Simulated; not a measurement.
NbAl3:

```
Nb Al
1.0
    -1.91698    1.91698    4.29245
     1.91698   -1.91698    4.29245
     1.91698    1.91698   -4.29245
Nb Al
1 3
Direct
  0.00000 0.00000 0.00000
  0.25000 0.75000 0.50000
  0.75000 0.25000 0.50000
  0.50000 0.50000 0.00000
```

The cell comes from a database or a generator and needn't be the stable form of this composition.

```yaml
Program: an electronic-structure code
Task: single point
Functional: PBEsol
Potentials_or_basis: built-in PAW
Cutoff: "420 eV (not typed: the program's choice for these potentials)"
k_mesh: 10 × 10 × 10
Occupations: fermi-dirac, width 0.05 eV
Spin: no spin polarisation
```

On this cell: pressure -1.0 GPa; largest force under 0.003 eV/Å; band gap on the k mesh none (metal or under the smearing width).

The same run follows on a disturbed copy (atoms moved at random, drawn with an rms of 0.05 Å):

```xyz
4
Lattice="-1.9170 1.9170 4.2925 1.9170 -1.9170 4.2925 1.9170 1.9170 -4.2925" Properties=species:S:1:pos:R:3 pbc="T T T"
Nb   -0.0334    0.0396    0.0188
Al    2.0173    0.0549    2.1671
Al    0.0240    1.9186    2.1226
Al    0.0046    0.0717    4.3260
```

Task: What changes?

Result: The energy (extrapolated to zero smearing) moves by +17.4 meV/atom; pressure -0.5 GPa; largest force 0.796 eV/Å; band gap on the k mesh none (metal or under the smearing width).

Forces on the atoms (eV/Å):
```
Nb   0.704  0.171 -0.237
Al  -0.748 -0.270  0.026
Al   0.213  0.402  0.319
Al  -0.169 -0.303 -0.108
```

Stress tensor (GPa, compression positive):
```
-0.39  0.35  0.27
 0.35 -0.81 -0.20
 0.27 -0.20 -0.31
```

Caveats: the PAW data sets come from PBE, with cores solved anew for the run's functional, which leaves a small shift of forces and pressure.

Of two timed runs behind this (PBEsol single point; inputs of 4 atoms), the shorter needed 5.3 s of wall time and the longer 37 s, on one thread of Intel Xeon at 2.3 GHz. Launch command: `dft run input.yaml --threads 1 --pin off --max-ram 3584MiB --backend cpu --events-out ev --progress --plain --runs-dir out`. The hosts were shared, so the times are rough. The program was a development build.
